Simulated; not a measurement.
# Response of CsBr to small distortions

```
Cs Br
1.0
     4.28600    0.00000    0.00000
     0.00000    4.28600    0.00000
     0.00000    0.00000    4.28600
Cs Br
1 1
Direct
  0.00000 0.00000 0.00000
  0.50000 0.50000 0.50000
```

Atom numbers follow the list: Cs1, Br2.

The cell is COD entry 9008788, as deposited and not checked against the literature; nothing was relaxed. It is an old determination, and later ones may differ.

No spin–orbit coupling, which matters for the heavy atoms here.

Level of theory: DFT, PBE, all-electron LAPW, scalar-relativistic.

Numerical set-up: a Γ-centred 6×6×6 k mesh, Fermi–Dirac smearing of 0.03 eV, basis error target 0.25 meV/atom, no spin polarisation.

The unchanged cell is at 1.05 GPa.

x, y and z are the Cartesian axes of the cell as listed; fractional coordinates follow a strain, and an engineering shear is twice the off-diagonal strain component.

With equal xy, yz and zx engineering shear strains of +1.5 %: energy change under 1 meV/atom; stress change (xx, yy, zz, yz, xz, xy) 0.02, 0.02, 0.02, -0.11, -0.11, -0.11 GPa, compression positive; gap on the k mesh 4.53 → 4.53 eV.

(1) With this change (z strained by +1 % at fixed volume), what becomes of the energy and stress and gap?

With atom 2 (Br) moved by (0.1155, 0.1155, 0.1155) Å: energy change +9 meV/atom; stress change (xx, yy, zz, yz, xz, xy) 0.19, 0.19, 0.19, 0.13, 0.13, 0.13 GPa, compression positive; change of the force on Br2 (-0.110, -0.110, -0.110) eV/Å; gap on the k mesh 4.53 → 4.53 eV.

(2) What force constant does this one finite step give for Br2 along its displacement (all its periodic images move with it)?

Results:

(1) Energy change under 1 meV/atom; stress change (xx, yy, zz, yz, xz, xy) 0.11, 0.11, -0.23, 0.00, 0.00, 0.00 GPa, compression positive; gap on the k mesh 4.53 → 4.51 eV.

(2) k = −ΔF·u/|u|² = 0.95 eV/Å², so the force pulls the atom back.

Run times: 4 timed runs behind this (inputs of 2 atoms) took 6.4 to 17 s of wall time each, on one thread of Arm Neoverse V2. Launch command: `dft run input.yaml --threads 1 --pin off --max-ram 2048MiB --backend cpu --events-out ev --progress --plain --runs-dir out`. The hosts were shared, and the program was a development build.
